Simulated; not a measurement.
Theory: DFT PBE, scalar-relativistic, plane waves, PAW. All cells share a 420 eV cutoff and Γ-centred k meshes spaced at most about 0.3 Å⁻¹ (about 0.25 or finer for metals, 2π included). No spin polarisation.

Temperature and zero-point effects are left out.

Two forms of TaSb2 were relaxed alike.

A.

```
CELL_PARAMETERS angstrom
1.61580 0.93288 8.58655
-1.61580 0.93288 8.58655
0.00000 -1.86577 8.58655
ATOMIC_POSITIONS crystal
Ta 0.00001 0.00001 0.00001
Sb 0.75511 0.75511 0.75511
Sb 0.57818 0.57818 0.57818
```

B.

```
CELL_PARAMETERS angstrom
-1.79920 1.79920 5.20308
1.79920 -1.79920 5.20308
1.79920 1.79920 -5.20308
ATOMIC_POSITIONS crystal
Ta 0.00000 0.00000 0.00000
Sb 0.64572 0.64572 0.00000
Sb 0.35428 0.35428 0.00000
```

**Question.** Which form is favoured at zero pressure, and by what margin per atom?

**Answer.** A is lower, by 37 meV/atom. A has space group R3m (No. 160), 25.9 Å³/atom and no gap on its mesh; B has space group I4/mmm (No. 139), 22.5 Å³/atom and no gap. Counting Sb atoms around Ta (those within 1.25 times the shortest such distance or 1.15 times the sum of covalent radii, 1.27 where that leaves under three; a plus sign parts nearer from farther groups), A has Ta 6 and B has Ta 8+2. B holds Sb–Sb pairs (shortest 3.03 Å); in A the shortest Sb–Sb distance is 3.23 Å, near bonding range too. Even the lower one lies +0.11 eV/atom against the reference forms of the elements (uncorrected), so neither is stable at this level. Both come from invented guesses. The lowest form computed isn't among them: it has space group C2/m (No. 12), 23.0 Å³/atom, is reached from a Materials Project cell and lies 256 meV/atom below the best shown.

No dispersion correction is applied, so the spacing and binding between layers, chains or molecules are poorly described (R3m), and this can change margins and order among such cells. Spin–orbit coupling, which can matter for Sb and Ta, is left out. Cells relaxed within their symmetry can be saddle points. Some structure types and database cells were kept out of the candidates from the start, so a known form may be missing.
